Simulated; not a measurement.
## Thorium, fcc: convergence with the plane-wave cutoff

Computed with an electronic-structure code, LDA, scalar-relativistic PAW, on the cell held at the measured volume (a = 5.084 Å; spin not included). Errors count from a run at 420 eV on a Γ-centred 18×18×18 mesh with Fermi-Dirac smearing of 0.1 eV, extrapolated to zero width. Fixed here: mesh 11×11×11, Fermi-Dirac width 0.1 eV. The pressure holds a Pulay correction and is unreliable far below the recommended cutoff. The SCF starts from atomic densities corrected by a trained network.

```tsv
cutoff (eV)	E(σ→0) error (meV/atom)	P (GPa)	SCF iterations
150	5339.0	1.16	6
200	1954.4	-3.02	6
250	486.2	-5.61	6
350	10.7	-5.72	6
420	2.8	-5.73	6
500	1.8	-5.74	6
600	1.3	-5.74	6
800	1.3	-5.74	6
```

**Question.** What does the run at 300 give (cutoff)?

**Answer.** E(σ→0) error (meV/atom): 84.2; P (GPa): -5.66; SCF iterations: 6.

Within 5 meV/atom of the last row: from 420 eV on.

Cost: 10 timed runs behind this took 0.25 to 1.1 s of wall time each (median 0.35 s), on 2 threads of AMD EPYC 9R45 (Zen 5). The hosts were shared, and the program was a development build.
